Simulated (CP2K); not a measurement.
Crystal: NiO2.

```
Ni O
1.0
     2.79878    0.00000    0.00000
    -1.39939    2.42382    0.00000
     0.00000    0.00000    4.61827
Ni O
1 2
Cartesian
  0.0000 0.0000 2.3091
  0.0000 1.6159 1.3576
  1.3994 0.8079 3.2607
```

The cell comes from a database or a generator and needn't be the stable form of this composition.

Base run:

* Program: CP2K 2026.2
* Functional: PBEsol
* Potentials or basis: GTH_POTENTIALS Ni GTH-PBE-q18; POTENTIAL_UZH O GTH-PBE-q6; TZVP-MOLOPT-SR-GTH, TZVP-MOLOPT-PBE-GTH basis
* Density cutoff: 8163 eV
* k mesh: 11 × 11 × 6
* Occupations: fermi-dirac, width 0.0259 eV
* Spin: collinear spin, ferromagnetic start
* Starting moments: [1.0, 0.0, 0.0] μB

Its results: pressure -3.0 GPa; largest force 0.234 eV/Å.

**Question.** The run is repeated on the same cell with these changes: functional from PBEsol to PBE; occupations from fermi-dirac, width 0.0259 eV to fermi-dirac, width 0.05 eV. What comes out?

**Answer.** Pressure 4.1 GPa; largest force 0.157 eV/Å.

Caveats: the basis of atomic orbitals isn't converged, which shifts pressures, moduli and gaps; the potentials were made for another functional, which shifts forces and pressure (some runs).

Wall times with 3 atoms in the input: PBEsol band structure, 7.6 min; PBE band structure, 12 min. They ran on one thread of Intel Xeon Platinum 8259CL (Skylake/Cascade Lake). Launch command: `OMP_NUM_THREADS=1 cp2k.psmp -i nio2_bands.inp -o nio2_bands.out`. Each time covers all that its run computed. The hosts were shared, so the times are rough.
